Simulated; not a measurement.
# How the functional moves the response of ZnO (P6_3mc) (r²SCAN, PBEsol and LDA)

```yaml
crystal:
  lattice:
    - [3.23520, 0.00000, 0.00000]
    - [-1.61760, 2.80176, 0.00000]
    - [0.00000, 0.00000, 5.21142]
  atoms:
    - { symbol: Zn, position: [0.33333, 0.66667, 0.49969] }
    - { symbol: Zn, position: [0.66667, 0.33333, 0.99969] }
    - { symbol: O, position: [0.66667, 0.33333, 0.37932] }
    - { symbol: O, position: [0.33333, 0.66667, 0.87932] }
```

This cell (11.81 Å³ an atom) was relaxed by PAW under r²SCAN, and each functional gets its own cell relaxed so. Quantity: Kohn-Sham band edges (generalised Kohn-Sham for r²SCAN; the gap between refined extrema, the direct gap on the fine mesh).

Runs: (1) r²SCAN, all-electron LAPW, scalar-relativistic; k mesh 8×8×4, fixed occupations, basis error target 1 meV/atom. (2) PBEsol, all-electron LAPW, scalar-relativistic; k mesh 8×8×4, fixed occupations, basis error target 1 meV/atom. (3) LDA, all-electron LAPW, scalar-relativistic; k mesh 8×8×4, fixed occupations, basis error target 1 meV/atom.

Under r²SCAN: gap = 1.26 eV, least direct gap = 1.26 eV, electron conductivity mass = 0.191 mₑ, ε∞ without local fields (PAW) = 4.37.

Task: Which way does PBEsol move the volume, and by how much?

Result: a = 3.230, c = 5.214 Å, 11.78 Å³ an atom: 0.3 % smaller.

Task: What does PBEsol give for these quantities?

Result: 

```
                     quantity    r²SCAN    PBEsol  change
                          gap   1.26 eV   0.72 eV   -43 %
             least direct gap   1.26 eV   0.72 eV   -43 %
   electron conductivity mass  0.191 mₑ  0.134 mₑ   -30 %
ε∞ without local fields (PAW)      4.37      5.47   +25 %
```

Task: Which way does LDA move the volume, and by how much?

Result: a = 3.187, c = 5.152 Å, 11.33 Å³ an atom: 4.0 % smaller.

Task: What does LDA give for these quantities?

Result: 

```
                     quantity    r²SCAN       LDA  change
                          gap   1.26 eV   0.81 eV   -35 %
             least direct gap   1.26 eV   0.81 eV   -35 %
   electron conductivity mass  0.191 mₑ  0.150 mₑ   -21 %
ε∞ without local fields (PAW)      4.37      5.27   +21 %
```

Limits of these numbers: semilocal gaps are low, and light masses and ε∞ follow the gap.

Cost: 9 timed runs behind this (inputs of 4 atoms) took 7.1 s to 3.1 min of wall time each (median 66 s), on 2 threads of various Arm Neoverse and Intel Xeon processors. Among them: PBEsol band structure (2 runs), 50 to 66 s each; r2SCAN band structure (2 runs), 83 s to 1.9 min each; LDA band structure (2 runs), 3.1 min each. Launch command: `dft run input.yaml --threads 2 --pin off --max-ram 6144MiB --backend cpu --events-out ev --progress --plain --runs-dir out`. This isn't a like-for-like benchmark. The hosts were shared, and the program was a development build.
